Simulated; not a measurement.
MnPt, 2 atoms in the cell. The structure is tetragonal, space group P4/mmm (No. 123). The conventional cell has a = 2.830 Å, b = 2.830 Å, c = 3.660 Å, α = 90.00°, β = 90.00°, γ = 90.00°. Pt (site symmetry 4/mmm) has 8 Mn at 2.71 Å and 4 Pt at 2.83 Å as nearest neighbours. Mn (site symmetry 4/mmm) is surrounded by 8 Pt at 2.71 Å and 4 Mn at 2.83 Å. 

- Program: an electronic-structure code
- Task: relaxation of cell and atoms
- Functional: PBEsol
- Potentials or basis: all-electron LAPW, scalar-relativistic
- Basis error allowed: 0.001 eV/atom
- k mesh: 9 × 9 × 7
- Occupations: fermi-dirac, width 0.05 eV
- Spin: collinear spin, ferromagnetic start
- Starting moments: [0.0, 4.0] μB

Potentials or basis: all-electron LAPW, scalar-relativistic.

Launch:

```console
$ dft run input.yaml --threads 2 --pin off --max-ram 6144MiB --backend cpu --events-out ev --progress --plain --runs-dir out
```

Hardware: 2 threads of Intel(R) Xeon(R) Platinum 8375C CPU @ 2.90GHz (Ice Lake) (shared host).

Task: Estimate the wall time of this run.

Result: It took 2.4 min on 2 threads of Intel(R) Xeon(R) Platinum 8375C CPU @ 2.90GHz (Ice Lake), on a shared host, peak memory 0.67 GiB. Counts: scf iterations 71, plane waves 313, k points 60, bands 37, ion steps 8.
